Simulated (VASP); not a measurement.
**TbO2 under changes of volume**

One of the cells (11.876 Å³/atom); the others are scaled copies at fixed shape and fractional positions:

```
CELL_PARAMETERS angstrom
0.00000 2.61168 2.61168
2.61168 0.00000 2.61168
2.61168 2.61168 0.00000
ATOMIC_POSITIONS crystal
Tb 0.00000 0.00000 0.00000
O 0.75000 0.75000 0.75000
O 0.25000 0.25000 0.25000
```

| Quantity | Value |
| --- | --- |
| Program | VASP 6.6.1 |
| Functional | LDA |
| Potentials or basis | VASP PAW PBE potentials, release 64 (Tb, O) |
| Cutoff | 520 eV |
| k mesh | 8 × 8 × 8 |
| Occupations | gaussian, width 0.02 eV |
| Spin | collinear spin, ferromagnetic start |
| Starting moments | [6.0, 0.0, 0.0] μB |

```csv
volume (Å³/atom),energy over the lowest point (meV/atom),pressure (GPa),gap on the mesh (eV)
11.401,?,?,?
11.638,3.67,4.2,0.15
11.876,0.00,0.1,0.14
12.113,2.36,-4.0,0.14
12.351,10.10,-7.0,0.13
```

Question: What does the run at 11.401 Å³/atom give?

Answer: Energy over the lowest point 14.07 meV/atom; pressure 8.9 GPa; gap on the mesh 0.16 eV.

Worked out: A Birch-Murnaghan fit of order 2 (a polynomial in V^(-2/3)) to the other rows has its minimum at 11.90 Å³/atom with B0 = V·E''(V) = 200 GPa. It gives 13.89 meV/atom at 11.401 Å³/atom, against the run's 14.07, and -dE/dV = 9.3 GPa, against 8.9. A straight line through the other rows of the gap, of slope -0.303 eV per unit of ln V, extrapolates to 0.16 eV, against the run's 0.16.

Energies are extrapolated to zero smearing.

Caveats: the magnetic or orbital state may not be the lowest; the PAW data sets were made with another functional, which shifts forces and pressure a little; spin-orbit coupling is left out, which moves the levels of the heavy elements; without U or exact exchange the f levels are misplaced, which can shift volumes.

A mesh can miss the band edges.

Cost: 5 timed runs behind this (LDA equation of state; inputs of 3 atoms) needed 1.9 to 2.8 min of wall time each (median 2.1 min), on one MPI rank of Intel Xeon 6975P-C (Granite Rapids). Launch command: `mpirun -np 1 vasp_std > vasp.out`. The hosts were shared with other jobs, which can slow a run.
